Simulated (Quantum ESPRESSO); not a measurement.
# AlIr (Pm-3m) in Quantum ESPRESSO: further runs

One crystal, AlIr, is run at these levels: PBEsol, LDA; tasks: band structure, single point, equation of state.

Program: Quantum ESPRESSO 7.5. These are calculated values, not measurements. Logs are shortened: lines on timing, memory, paths and dates and some standing lists are left out, and cuts for length are marked.

## Step 1: Starting point

It takes space group Pm-3m (No. 221, cubic). The conventional cell has a = 2.995 Å, b = 2.995 Å, c = 2.995 Å, α = 90.00°, β = 90.00°, γ = 90.00°. Ir (site symmetry m-3m) has 8 Al at 2.59 Å as nearest neighbours. Around Al (site symmetry m-3m) lie 8 Ir at 2.59 Å.

The cell comes from a database or a generator and needn't be the stable form of this composition.

## Step 2: Band structure, PBEsol

pw.in reads:

```
&CONTROL
  calculation = 'scf'
  prefix = 'pwscf'
  outdir = './tmp'
  pseudo_dir = './pseudo'
  tprnfor = .true.
  tstress = .true.
  disk_io = 'low'
/
&SYSTEM
  ibrav = 0
  nat = 2
  ntyp = 2
  ecutwfc = 45
  ecutrho = 360
  nbnd = 15
  occupations = 'smearing'
  smearing = 'fd'
  degauss = 0.00367493
/
&ELECTRONS
  conv_thr = 4d-10
  electron_maxstep = 120
  mixing_beta = 0.5
/
ATOMIC_SPECIES
Ir   192.2170 ir_pbesol_v1.2.uspp.F.UPF
Al    26.9815 al_pbesol_v1.uspp.F.UPF
CELL_PARAMETERS angstrom
   2.9945548500    0.0000000000    0.0000000000
   0.0000000000    2.9945548500    0.0000000000
   0.0000000000    0.0000000000    2.9945548500
ATOMIC_POSITIONS crystal
Ir     0.5000000000    0.5000000000    0.5000000000
Al     0.0000000000    0.0000000000    0.0000000000
K_POINTS automatic
9 9 9 0 0 0
```

bands.in reads:

```
&CONTROL
  calculation = 'bands'
  prefix = 'pwscf'
  outdir = './tmp'
  pseudo_dir = './pseudo'
  disk_io = 'low'
  verbosity = 'high'
/
&SYSTEM
  ibrav = 0
  nat = 2
  ntyp = 2
  ecutwfc = 45
  ecutrho = 360
  nbnd = 15
  occupations = 'smearing'
  smearing = 'fd'
  degauss = 0.00367493
/
&ELECTRONS
  conv_thr = 1d-08
  electron_maxstep = 120
  mixing_beta = 0.5
  diago_full_acc = .true.
  startingwfc = 'random'
/
ATOMIC_SPECIES
Ir   192.2170 ir_pbesol_v1.2.uspp.F.UPF
Al    26.9815 al_pbesol_v1.uspp.F.UPF
CELL_PARAMETERS angstrom
   2.9945548500    0.0000000000    0.0000000000
   0.0000000000    2.9945548500    0.0000000000
   0.0000000000    0.0000000000    2.9945548500
ATOMIC_POSITIONS crystal
Ir     0.5000000000    0.5000000000    0.5000000000
Al     0.0000000000    0.0000000000    0.0000000000
K_POINTS crystal
60
 0.0000000000  0.0000000000  0.0000000000 1
 0.0000000000  0.0714285714  0.0000000000 1
 0.0000000000  0.1428571429  0.0000000000 1
 0.0000000000  0.2142857143  0.0000000000 1
 0.0000000000  0.2857142857  0.0000000000 1
 0.0000000000  0.3571428571  0.0000000000 1
 0.0000000000  0.4285714286  0.0000000000 1
 0.0000000000  0.5000000000  0.0000000000 1
 0.0714285714  0.5000000000  0.0000000000 1
 0.1428571429  0.5000000000  0.0000000000 1
 0.2142857143  0.5000000000  0.0000000000 1
 0.2857142857  0.5000000000  0.0000000000 1
 0.3571428571  0.5000000000  0.0000000000 1
 0.4285714286  0.5000000000  0.0000000000 1
 0.5000000000  0.5000000000  0.0000000000 1
 0.4545454545  0.4545454545  0.0000000000 1
 0.4090909091  0.4090909091  0.0000000000 1
 0.3636363636  0.3636363636  0.0000000000 1
 0.3181818182  0.3181818182  0.0000000000 1
 0.2727272727  0.2727272727  0.0000000000 1
 0.2272727273  0.2272727273  0.0000000000 1
 0.1818181818  0.1818181818  0.0000000000 1
 0.1363636364  0.1363636364  0.0000000000 1
 0.0909090909  0.0909090909  0.0000000000 1
 0.0454545455  0.0454545455  0.0000000000 1
 0.0000000000  0.0000000000  0.0000000000 1
 0.0357142857  0.0357142857  0.0357142857 1
 0.0714285714  0.0714285714  0.0714285714 1
 0.1071428571  0.1071428571  0.1071428571 1
 0.1428571429  0.1428571429  0.1428571429 1
 0.1785714286  0.1785714286  0.1785714286 1
 0.2142857143  0.2142857143  0.2142857143 1
 0.2500000000  0.2500000000  0.2500000000 1
 0.2857142857  0.2857142857  0.2857142857 1
 0.3214285714  0.3214285714  0.3214285714 1
 0.3571428571  0.3571428571  0.3571428571 1
 0.3928571429  0.3928571429  0.3928571429 1
 0.4285714286  0.4285714286  0.4285714286 1
 0.4642857143  0.4642857143  0.4642857143 1
 0.5000000000  0.5000000000  0.5000000000 1
 0.4545454545  0.5000000000  0.4545454545 1
 0.4090909091  0.5000000000  0.4090909091 1
 0.3636363636  0.5000000000  0.3636363636 1
 0.3181818182  0.5000000000  0.3181818182 1
 0.2727272727  0.5000000000  0.2727272727 1
 0.2272727273  0.5000000000  0.2272727273 1
 0.1818181818  0.5000000000  0.1818181818 1
 0.1363636364  0.5000000000  0.1363636364 1
 0.0909090909  0.5000000000  0.0909090909 1
 0.0454545455  0.5000000000  0.0454545455 1
 0.0000000000  0.5000000000  0.0000000000 1
 0.5000000000  0.5000000000  0.0000000000 1
 0.5000000000  0.5000000000  0.0625000000 1
 0.5000000000  0.5000000000  0.1250000000 1
 0.5000000000  0.5000000000  0.1875000000 1
 0.5000000000  0.5000000000  0.2500000000 1
 0.5000000000  0.5000000000  0.3125000000 1
 0.5000000000  0.5000000000  0.3750000000 1
 0.5000000000  0.5000000000  0.4375000000 1
 0.5000000000  0.5000000000  0.5000000000 1
```

Potentials or basis: GBRV 1.5 PBEsol.

The run is started by

```sh
> OMP_NUM_THREADS=1 mpirun -n 2 pw.x -nk 2 -in pw.in > pw.out
> OMP_NUM_THREADS=1 mpirun -n 2 pw.x -nk 2 -in bands.in > bands.out
```

pw.out:

```text
This program is part of the open-source Quantum ESPRESSO suite
     for quantum simulation of materials; please cite
         "P. Giannozzi et al., J. Phys.:Condens. Matter 21 395502 (2009);
         "P. Giannozzi et al., J. Phys.:Condens. Matter 29 465901 (2017);
         "P. Giannozzi et al., J. Chem. Phys. 152 154105 (2020);
     in publications or presentations arising from this work. More details at

     Message from routine setup:
     using ibrav=0 with symmetry is DISCOURAGED, use correct ibrav instead

     K-points division:     npool     =       2
     Subspace diagonalization in iterative solution of the eigenvalue problem:
     a serial algorithm will be used

     G-vector sticks info
     --------------------
     sticks:   dense  smooth     PW     G-vecs:    dense   smooth      PW
     Sum         925     465    145                20863     7441    1357

     Using Slab Decomposition

     bravais-lattice index     =            0
     lattice parameter (alat)  =       5.6589  a.u.
     unit-cell volume          =     181.2147 (a.u.)^3
     number of atoms/cell      =            2
     number of atomic types    =            2
     number of electrons       =        18.00
     number of Kohn-Sham states=           15
     kinetic-energy cutoff     =      45.0000  Ry
     charge density cutoff     =     360.0000  Ry
     scf convergence threshold =      4.0E-10
     mixing beta               =       0.5000
     number of iterations used =            8  plain     mixing
     Exchange-correlation= SLA  PW   PSX  PSC
                           (   1   4  10   8   0   0   0)

     celldm(1)=   5.658889  celldm(2)=   0.000000  celldm(3)=   0.000000
     celldm(4)=   0.000000  celldm(5)=   0.000000  celldm(6)=   0.000000

     crystal axes: (cart. coord. in units of alat)
               a(1) = (   1.000000   0.000000   0.000000 )
               a(2) = (   0.000000   1.000000   0.000000 )
               a(3) = (   0.000000   0.000000   1.000000 )

     reciprocal axes: (cart. coord. in units 2 pi/alat)
               b(1) = (  1.000000  0.000000  0.000000 )
               b(2) = (  0.000000  1.000000  0.000000 )
               b(3) = (  0.000000  0.000000  1.000000 )

     PseudoPot. # 1 for Ir read from file:
     ir_pbesol_v1.2.uspp.F.UPF
     Pseudo is Ultrasoft + core correction, Zval = 15.0
     Generated by new atomic code, or converted to UPF format
     Using radial grid of  983 points,  7 beta functions with:
                l(1) =   0
                l(2) =   0
                l(3) =   1
                l(4) =   1
                l(5) =   1
                l(6) =   2
                l(7) =   2
     Q(r) pseudized with  8 coefficients,  rinner =    1.400   1.400   1.400
                                                       1.400   1.400

     PseudoPot. # 2 for Al read from file:
     al_pbesol_v1.uspp.F.UPF
     Pseudo is Ultrasoft + core correction, Zval =  3.0
     Generated by new atomic code, or converted to UPF format
     Using radial grid of  893 points,  3 beta functions with:
                l(1) =   0
                l(2) =   1
                l(3) =   2
     Q(r) pseudized with  8 coefficients,  rinner =    0.900   0.900   0.900
                                                       0.900   0.900

     atomic species   valence    mass     pseudopotential
     Ir               15.00   192.21700     Ir( 1.00)
     Al                3.00    26.98150     Al( 1.00)

     48 Sym. Ops., with inversion, found

   Cartesian axes

     site n.     atom                  positions (alat units)
         1        Ir     tau(   1) = (   0.5000000   0.5000000   0.5000000  )
         2        Al     tau(   2) = (   0.0000000   0.0000000   0.0000000  )

     number of k points=    35  Fermi-Dirac smearing, width (Ry)=  0.0037
                       cart. coord. in units 2pi/alat
        k(    1) = (   0.0000000   0.0000000   0.0000000), wk =   0.0027435
        k(    2) = (   0.0000000   0.0000000   0.1111111), wk =   0.0164609
[... 1 lines left out ...]
        k(    4) = (   0.0000000   0.0000000   0.3333333), wk =   0.0164609
        k(    5) = (   0.0000000   0.0000000   0.4444444), wk =   0.0164609
        k(    6) = (   0.0000000   0.1111111   0.1111111), wk =   0.0329218
[... 27 lines left out ...]
        k(   34) = (   0.3333333   0.4444444   0.4444444), wk =   0.0658436
        k(   35) = (   0.4444444   0.4444444   0.4444444), wk =   0.0219479

     Dense  grid:    20863 G-vectors     FFT dimensions: (  36,  36,  36)

     Smooth grid:     7441 G-vectors     FFT dimensions: (  25,  25,  25)

     Initial potential from superposition of free atoms

     starting charge      17.4976, renormalised to      18.0000

     negative rho (up, down):  3.643E-01 0.000E+00
     Starting wfcs are   16 randomized atomic wfcs

     Self-consistent Calculation

     iteration #  1     ecut=    45.00 Ry     beta= 0.50
     Davidson diagonalization with overlap
     ethr =  1.00E-02,  avg # of iterations =  4.7

     negative rho (up, down):  3.065E-01 0.000E+00

     total energy              =    -187.79910398 Ry
     estimated scf accuracy    <       1.74385065 Ry

     iteration #  2     ecut=    45.00 Ry     beta= 0.50
     Davidson diagonalization with overlap
     ethr =  9.69E-03,  avg # of iterations =  2.0

     negative rho (up, down):  3.212E-01 0.000E+00

     total energy              =    -188.32397743 Ry
     estimated scf accuracy    <       0.77637451 Ry
[... 46 lines left out ...]
     iteration #  8     ecut=    45.00 Ry     beta= 0.50
     Davidson diagonalization with overlap
     ethr =  5.13E-10,  avg # of iterations =  2.1

     negative rho (up, down):  3.149E-01 0.000E+00

     total energy              =    -188.46222392 Ry
     estimated scf accuracy    <          1.7E-09 Ry

     iteration #  9     ecut=    45.00 Ry     beta= 0.50
     Davidson diagonalization with overlap
     ethr =  9.40E-12,  avg # of iterations =  2.3

     negative rho (up, down):  3.149E-01 0.000E+00

     End of self-consistent calculation

          k = 0.0000 0.0000 0.0000 (   925 PWs)   bands (ev):

   -31.1930 -31.1930 -31.1930   6.0560  12.4951  12.4951  16.5478  16.5478
    16.5478  22.5575  22.5575  22.5575  28.2432  28.2432  29.1248

          k = 0.0000 0.0000 0.1111 (   920 PWs)   bands (ev):

   -31.2117 -31.1914 -31.1914   6.3052  12.5748  12.5886  16.2364  16.2364
    16.5788  21.4681  23.0520  23.0520  27.6075  28.7428  29.1478

          k = 0.0000 0.0000 0.2222 (   920 PWs)   bands (ev):

   -31.2589 -31.1874 -31.1874   7.0223  12.6990  12.7874  15.5856  15.5856
    16.6587  19.7413  24.2475  24.2475  26.2875  29.0686  29.2048

          k = 0.0000 0.0000 0.3333 (   920 PWs)   bands (ev):

   -31.3122 -31.1829 -31.1829   8.1154  12.3400  13.0511  14.9895  14.9895
    16.7519  18.7286  25.0513  25.7316  25.7316  29.1334  29.4323
[... 143 lines left out ...]
   -31.3209 -31.2849 -31.2833  11.0505  12.1895  12.2778  15.7197  15.8414
    17.5927  19.8758  21.4053  23.2494  25.3117  26.0240  28.0988

          k = 0.3333 0.4444 0.4444 (   925 PWs)   bands (ev):

   -31.3173 -31.3171 -31.2807  11.1625  12.0024  12.0569  15.8933  17.5141
    18.2344  19.9858  20.5152  21.6312  25.7882  26.4978  27.1985

          k = 0.4444 0.4444 0.4444 (   940 PWs)   bands (ev):

   -31.3138 -31.3134 -31.3134  11.4639  11.6747  11.6747  17.6378  17.6378
    19.1239  19.6697  20.8702  20.8702  25.3587  26.0944  26.0944

     the Fermi energy is    18.2906 ev

!    total energy              =    -188.46222392 Ry
     estimated scf accuracy    <          3.1E-10 Ry
     smearing contrib. (-TS)   =      -0.00032820 Ry
     internal energy E=F+TS    =    -188.46189572 Ry

     The total energy is F=E-TS. E is the sum of the following terms:
     one-electron contribution =     -33.81385030 Ry
     hartree contribution      =      30.08269601 Ry
     xc contribution           =     -54.65186757 Ry
     ewald contribution        =    -130.07887386 Ry

     convergence has been achieved in   9 iterations

     negative rho (up, down):  3.149E-01 0.000E+00

     Forces acting on atoms (cartesian axes, Ry/au):

     atom    1 type  1   force =     0.00000000    0.00000000    0.00000000
     atom    2 type  2   force =     0.00000000    0.00000000    0.00000000

     Total force =     0.000000     Total SCF correction =     0.000000

     Computing stress (Cartesian axis) and pressure

     negative rho (up, down):  3.149E-01 0.000E+00
          total   stress  (Ry/bohr**3)                   (kbar)     P=      -13.40
  -0.00009109   0.00000000   0.00000000          -13.40        0.00        0.00
   0.00000000  -0.00009109   0.00000000            0.00      -13.40        0.00
   0.00000000   0.00000000  -0.00009109            0.00        0.00      -13.40

=------------------------------------------------------------------------------=
   JOB DONE.
=------------------------------------------------------------------------------=
```

Run time: 13 s. Hardware: 2 MPI ranks of Intel Xeon Platinum 8375C at 2.90GHz (Ice Lake), shared host; peak memory 0.2 GiB.

Results:

| Quantity | Value |
| --- | --- |
| Free energy | -2564.1592 eV |
| Pressure | -1.3 GPa |
| Band gap on the k mesh | none (metal or under the smearing width) |

Levels at the corners of the path, in eV from the Fermi level:
```csv
point,band 7,band 8,band 9,band 10,band 11,band 12
Γ,-1.74,-1.74,-1.74,4.27,4.27,4.27
X,-3.68,-3.68,-1.47,0.29,5.94,9.15
M,-3.21,-3.21,-3.21,-0.23,2.31,5.12
Γ,-1.74,-1.74,-1.74,4.27,4.27,4.27
R,-0.12,-0.12,1.01,2.10,2.10,2.10
X,-3.68,-3.68,-1.47,0.29,5.94,9.15
M,-3.21,-3.21,-3.21,-0.23,2.31,5.12
R,-0.12,-0.12,1.01,2.10,2.10,2.10
```

Caveat: spin-orbit coupling is left out, which moves the levels of the heavy elements.

## Step 3: Single point, LDA, 12.62 Å³/atom

pw.in reads:

```
&CONTROL
  calculation = 'scf'
  prefix = 'pwscf'
  outdir = './tmp'
  pseudo_dir = './pseudo'
  tstress = .true.
  disk_io = 'nowf'
/
&SYSTEM
  ibrav = 0
  nat = 2
  ntyp = 2
  ecutwfc = 45
  ecutrho = 360
  nbnd = 15
  occupations = 'smearing'
  smearing = 'fd'
  degauss = 0.00367493
/
&ELECTRONS
  conv_thr = 4d-10
  electron_maxstep = 120
  mixing_beta = 0.5
/
ATOMIC_SPECIES
Ir   192.2170 ir_lda_v1.2.uspp.F.UPF
Al    26.9815 al_lda_v1.uspp.F.UPF
CELL_PARAMETERS angstrom
   2.9334243328    0.0000000000    0.0000000000
   0.0000000000    2.9334243328    0.0000000000
   0.0000000000    0.0000000000    2.9334243328
ATOMIC_POSITIONS crystal
Ir     0.5000000000    0.5000000000    0.5000000000
Al     0.0000000000    0.0000000000    0.0000000000
K_POINTS automatic
9 9 9 0 0 0
```

Potentials or basis: GBRV 1.5 LDA.

The run is started by

```sh
> OMP_NUM_THREADS=1 mpirun -n 2 pw.x -nk 2 -in pw.in > pw.out
```

Run time: 6 s. Hardware: 2 MPI ranks of Intel Xeon Platinum 8375C at 2.90GHz (Ice Lake), shared host; peak memory 0.2 GiB.

It converged, with:

* Free energy: -2566.9336 eV
* Pressure: 10.5 GPa
* Band gap on the k mesh: none (metal or under the smearing width)

## Step 4: Single point, LDA, 12.89 Å³/atom

pw.in: that of step 3 with these lines changed.

```diff
@@ -28,5 +28,5 @@
 CELL_PARAMETERS angstrom
-   2.9334243328    0.0000000000    0.0000000000
-   0.0000000000    2.9334243328    0.0000000000
-   0.0000000000    0.0000000000    2.9334243328
+   2.9540829313    0.0000000000    0.0000000000
+   0.0000000000    2.9540829313    0.0000000000
+   0.0000000000    0.0000000000    2.9540829313
 ATOMIC_POSITIONS crystal
```

The run is started by

```sh
> OMP_NUM_THREADS=1 mpirun -n 2 pw.x -nk 2 -in pw.in > pw.out
```

It took 5.8 s on 2 MPI ranks of Intel Xeon Platinum 8375C at 2.90GHz (Ice Lake), shared host; peak memory 0.2 GiB.

Results (log left out):

```yaml
Free_energy: -2566.9586 eV
Pressure: 4.3 GPa
Band_gap_on_the_k_mesh: none (metal or under the smearing width)
```

(Continued in part 2 of 2.)
